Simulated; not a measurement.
What does this script print? It uses the DFT code, driven from Python.

`cspbf3.cif`
```cif
data_CsPbF3
_cell_length_a 4.774800
_cell_length_b 4.774800
_cell_length_c 4.774800
_cell_angle_alpha 90.00000
_cell_angle_beta 90.00000
_cell_angle_gamma 90.00000
_symmetry_space_group_name_H-M 'P 1'
_symmetry_Int_Tables_number 1
loop_
_symmetry_equiv_pos_as_xyz
'x, y, z'
loop_
_atom_site_label
_atom_site_type_symbol
_atom_site_fract_x
_atom_site_fract_y
_atom_site_fract_z
Cs1 Cs    0.500000    0.500000    0.500000
Pb2 Pb    0.000000    0.000000    0.000000
F3 F    0.500000    0.000000    0.000000
F4 F    0.000000    0.500000    0.000000
F5 F    0.000000    0.000000    0.500000
```

The script, `elastic_cspbf3.py`:
```python
"""Stiffness tensor and moduli of CsPbF3."""

from dataclasses import replace
import warnings

import dft as az
from ase.io import read
import numpy as np

params = {
    "occupations": "fixed",
    "mesh": (5, 5, 5),
}

warnings.simplefilter("ignore", az.DeckWarning)

atoms = read("cspbf3.cif")
xtal = az.Crystal.from_ase(atoms)

setup = (
    xtal.calculation()
    .occupations(params["occupations"])
    .functional(az.Functional.LDA)
    .basis(18 * az.Ha)
    .kpoints(*params["mesh"])
)
# first bring the cell to zero stress
rest = setup.relax(cell=True).run().lattice
relaxed = az.Crystal(lattice=az.Lattice.of(rest.cell_ang))
for site in rest.sites:
    relaxed = relaxed.atom(site.symbol, site.position_frac)
setup = replace(setup, crystal=relaxed)
print("relaxed volume {:.3f} A^3".format(abs(np.linalg.det(rest.cell_ang))))
out = setup.elastic(az.ElasticMode.RELAXED_ION, amplitude=0.01).run()
elastic = out.elastic

print(np.array2string(np.round(elastic.c_gpa, 1) + 0.0, suppress_small=True))
print("Voigt stress of the unstrained cell (GPa, tension positive):", np.round(elastic.sigma0_gpa, 3) + 0.0)
print("smallest eigenvalue of C:", round(elastic.stability.min_eigenvalue_gpa, 1), "GPa; stable:", elastic.stability.stable)
# averaged moduli need a positive definite tensor
if elastic.stability.min_eigenvalue_gpa > 0:
    m = elastic.moduli
    print(f"K = {m.k_hill_gpa:.1f}, G = {m.g_hill_gpa:.1f}, E = {m.youngs_gpa:.1f} GPa, Poisson ratio {m.poisson:.3f}, K/G = {m.k_hill_gpa / m.g_hill_gpa:.2f}")
```

```console
$ python elastic_cspbf3.py
relaxed volume 105.767 A^3
[[112.   23.4  23.4   0.    0.    0. ]
 [ 23.4 112.   23.4   0.    0.    0. ]
 [ 23.4  23.4 112.    0.    0.    0. ]
 [  0.    0.    0.    9.5   0.    0. ]
 [  0.    0.    0.    0.    9.5   0. ]
 [  0.    0.    0.    0.    0.    9.5]]
Voigt stress of the unstrained cell (GPa, tension positive): [0.03 0.03 0.03 0.   0.   0.  ]
smallest eigenvalue of C: 9.5 GPa; stable: True
K = 52.9, G = 18.7, E = 50.1 GPa, Poisson ratio 0.342, K/G = 2.84
```

Caveats:
- A positive definite tensor excludes instabilities under uniform strain alone; phonons elsewhere in the zone can still be imaginary.
- Spin-orbit coupling, which matters for elements this heavy, is left out.
- The starting cell is as deposited in a crystallographic database; the results hold for this polymorph, which needn't be the stable one.
- The constants belong to the cell that was strained; where it wasn't relaxed first it may be under stress.
- It ran for 19 s on 1 thread of AMD EPYC 9R45 96-Core Processor (Zen 5) (shared host), peak memory 0.59 GiB.

(A comment or docstring line of the script was reworded after the run, the code is as it ran; lines on the test bed's own set-up are left out of the output.)
